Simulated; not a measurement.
Input, command and steps of a relaxation.

```yaml
crystal:
  lattice:
    - [3.1952606821, 0.0, 0.0]
    - [-1.5976303411, 2.7671769224, 0.0]
    - [0.0, 0.0, 3.1652051622]
  atoms:
    - { symbol: Ti, position: [0.6666666667, 0.3333333333, 0.0] }
    - { symbol: S, position: [0.0, 0.0, 0.5] }
basis:
  ecutwfc: 420
kpoints:
  mp_grid: { grid: [15, 15, 14] }
hamiltonian:
  xc: pbe
scf:
  occupations: { method: gaussian, width: 0.1 }
output:
  forces: true
  stress: true
  eigenvalues: true
  write_density: true
  write_potential: true
  elf: true
  volumetric_format: npy
relax:
  adjacent_minimum: "off"
  f_tol: 0.01
  max_steps: 30
  cell: { stress_tol: 0.1, fix: [volume] }
```

```bash
dft run input.yaml --threads 1 --pin off --max-ram 2560MiB --backend cpu --events-out ev --progress --plain --runs-dir out
```

These are results of DFT PBE, scalar-relativistic, plane waves, PAW, not measurements.

The volume is held at 0.94 times that of the relaxed cell.

Of 4 frames 3 are shown, positions in Å and forces in eV/Å; the SCF threshold varies from step to step. Steps run on the plane waves of an earlier cell, with a Pulay correction in the pressure. The basis is chosen afresh for the last frame, the zero of the energies, and at times for earlier ones too; energy and pressure step there, also at an unchanged geometry.

```xyz
2
Lattice="3.1953 0.0000 0.0000 -1.5976 2.7672 0.0000 0.0000 0.0000 3.1652" Properties=species:S:1:pos:R:3:forces:R:3 pbc="T T T" step=1 free_energy_over_end_meV_per_atom=0.21 pressure_GPa=9.95
Ti    1.5976    0.9224    0.0000    0.0000    0.0000    0.0000
S     0.0000    0.0000    1.5826    0.0000    0.0000    0.0000
2
Lattice="3.1860 0.0000 0.0000 -1.5930 2.7592 0.0000 0.0000 0.0000 3.1836" Properties=species:S:1:pos:R:3:forces:R:3 pbc="T T T" step=2 free_energy_over_end_meV_per_atom=0.06 pressure_GPa=9.71
Ti    1.5930    0.9197    0.0000    0.0000    0.0000    0.0000
S     0.0000    0.0000    1.5918    0.0000    0.0000    0.0000
2
Lattice="3.1892 0.0000 0.0000 -1.5946 2.7619 0.0000 0.0000 0.0000 3.1773" Properties=species:S:1:pos:R:3:forces:R:3 pbc="T T T" step=4 free_energy_over_end_meV_per_atom=0.00 pressure_GPa=9.79
Ti    1.5946    0.9206    0.0000    0.0000    0.0000    0.0000
S     0.0000    0.0000    1.5886    0.0000    0.0000    0.0000
```

Time: 37 s on 1 thread of Arm Neoverse V1, with other jobs on the host, peak memory 0.4 GiB.